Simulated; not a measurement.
Structure: a 16-atom cell of Cs2SbF5 (Cmcm) from a materials database, at its r2SCAN minimum. It is orthorhombic, Cmcm (No. 63); a = 6.641 Å, b = 14.324 Å, c = 7.165 Å in the conventional setting, 21.30 Å³ an atom. Cs has 12 F at 3.12–3.59 Å; Cs has 9 F at 2.95–3.41 Å; Sb has 5 F at 1.97–2.09 Å; F has 1 Sb at 2.09 Å and 4 Cs at 2.95–3.41 Å; F has 1 Sb at 1.97 Å and 5 Cs at 3.08–3.59 Å.

```
CELL_PARAMETERS angstrom
3.32074 -7.16201 0.00000
3.32074 7.16201 0.00000
0.00000 0.00000 7.16485
ATOMIC_POSITIONS crystal
Cs 0.24014 0.75986 0.25000
Cs 0.75986 0.24014 0.75000
Cs 0.55862 0.44138 0.25000
Cs 0.44138 0.55862 0.75000
Sb 0.91104 0.08896 0.25000
Sb 0.08896 0.91104 0.75000
F 0.10774 0.33835 0.05096
F 0.89226 0.66165 0.94904
F 0.89226 0.66165 0.55096
F 0.66165 0.89226 0.44904
F 0.10774 0.33835 0.44904
F 0.33835 0.10774 0.55096
F 0.33835 0.10774 0.94904
F 0.66165 0.89226 0.05096
F 0.77369 0.22631 0.25000
F 0.22631 0.77369 0.75000
```

The questions ask for values computed with a PAW code on this geometry. Calculated for a static, non-magnetic cell.

Given (4×4×4 mesh): The PBE gap is indirect, 4.90 eV (Γ to T–Y (0.60 of the way from T)), below the direct gap of 4.97 eV at T–Y (0.60 of the way from T).

Problem. What does PBE+SOC give for the gap (4×4×4 mesh)?

Solution. The PBE+SOC gap is indirect, 4.87 eV (Γ to T–Y (0.56 of the way from T)), below the direct gap of 4.94 eV at T–Y (0.56 of the way from T). The gap differs by -0.03 eV from PBE's.

Problem. How does the gap change from PBE to r2SCAN (4×4×4)?

Solution. r2SCAN gives an indirect gap of 5.39 eV, from Γ to T–Y (0.56 of the way from T); the least direct gap is 5.46 eV at T–Y (0.60 of the way from T). The gap differs by +0.49 eV from PBE's.

Problem. What does HSE06 give for the gap (4×4×2 mesh)?

Solution. With HSE06 the valence top lies at Γ and the conduction bottom at T–Y (0.56 of the way from T), 6.17 eV higher; the smallest vertical gap, at T–Y (0.60 of the way from T), is 6.24 eV. The gap differs by +1.27 eV from PBE's.

Problem. What does PBE0 give for the gap (4×4×2 mesh)?

Solution. The PBE0 gap is indirect, 6.91 eV (Γ to T–Y (0.56 of the way from T)), below the direct gap of 6.98 eV at T–Y (0.60 of the way from T). The gap differs by +2.01 eV from PBE's.

Problem. How strongly does the crystal screen a field with clamped ions (r2SCAN)?

Solution. The clamped-ion dielectric constant comes out as 2.49, 2.33 and 2.46 along x, y and z. Born charges, averaged over directions: Cs +1.34 to +1.42, Sb +3.37, F -1.26 to -1.08 e. The program notes that the ground state's band table doesn't vouch for all the bands that the response reads.

Only the levels marked +SOC include spin-orbit coupling.

Where an edge lies off the special points, it is a point of the mesh or the k point where a search put PBE's edge or least direct gap, reused for the other functionals, whose own edges may lie a little apart.

The meshes of the hybrids are coarse, so their gaps aren't converged to the digits shown.

Run times: 8 timed runs behind this (inputs of 16 atoms) needed 8.8 s to 3.3 min of wall time each (median 77 s), on one NVIDIA H100 GPU, with 2 threads of AMD EPYC 7R13 (Zen 3). Of these: r2SCAN single point, 8.8 s; PBE band structure, 21 s; r2SCAN relaxation, 44 s; PBE relaxation, 1.9 min; PBE0 single point, 2.9 min; HSE06 single point, 3.3 min. The times give a sense of scale, and aren't a controlled comparison. The hosts were shared with other jobs. The program was a development build.
